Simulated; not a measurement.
Runs of the program on Te2Mo. Symmetry: Pm, No. 6, monoclinic system. Conventional cell: a = 6.346 Å, b = 3.494 Å, c = 14.866 Å, α = 90.00°, β = 92.12°, γ = 90.00°. Around Te (site symmetry m) lie 3 Mo at 2.82 to 2.84 Å. Te (site symmetry m) is surrounded by 3 Mo at 2.82 to 2.84 Å. Around Te (site symmetry m) lie 3 Mo at 2.70 to 2.71 Å. Around Te (site symmetry m) lie 3 Mo at 2.70 to 2.71 Å. Te (site symmetry m) is surrounded by 3 Mo at 2.70 to 2.71 Å. Te (site symmetry m) has 3 Mo at 2.70 to 2.71 Å as nearest neighbours. Te (site symmetry m) is surrounded by 3 Mo at 2.82 to 2.84 Å. Te (site symmetry m) has 3 Mo at 2.82 to 2.84 Å as nearest neighbours. The cell is a database's computed one.

```csv
task,level,cell,points for each segment of the path,gap on the mesh (eV),pressure (GPa),relaxed volume (Å³/atom),largest force (eV/Å)
band structure,revPBE,as given,10,none,(b),-,(a)
band structure,RPBE,as given,10,none,2.5,-,0.32
relaxation of cell and atoms,PBEsol,relaxed,-,none,0.0,24.73,0.01
relaxation of cell and atoms,RPBE,relaxed,-,none,0.0,34.98,-
```

Alike in all rows: potentials or basis built-in PAW; no spin polarisation; k mesh 4 × 8 × 2; cutoff (eV) 420; smearing fermi-dirac 0.05 eV.

**Question.** Estimate the missing entries.

**Answer.** (a) 0.28; (b) 2.0.

Caveats: the PAW data sets come from PBE, with cores solved anew for the run's functional, which leaves a small shift of forces and pressure; this functional lacks dispersion, which binds the layers, so the pressure and a relaxed spacing across them are unreliable (some runs); spin-orbit coupling is left out, which moves the levels of the heavy elements (some runs); the plane-wave basis is chosen anew once the cell has moved, so the energies of steps on either side of that aren't comparable (some runs); the volume moved by over 15 % (some runs); this functional lacks dispersion, which binds the layers, so the pressure and a relaxed spacing across them are unreliable, and here the layers came unbound (some runs).

A k mesh can miss the band edges, and the runs leave out spin-orbit coupling on Mo, Te.

A gap of «none» marks a metal or a gap under the smearing width.

Wall-clock times with 12 atoms in the input: revPBE band structure, 2.2 min; RPBE band structure, 2.5 min; PBEsol cell relaxation, 5.3 min; RPBE cell relaxation, 11 min. They ran on 4 threads of Arm Neoverse V1. Launch command: `dft run input.yaml --threads 4 --pin off --max-ram 11264MiB --backend cpu --events-out ev --progress --plain --runs-dir out`. This isn't a like-for-like benchmark. The hosts were shared with other jobs. The program was a development build.
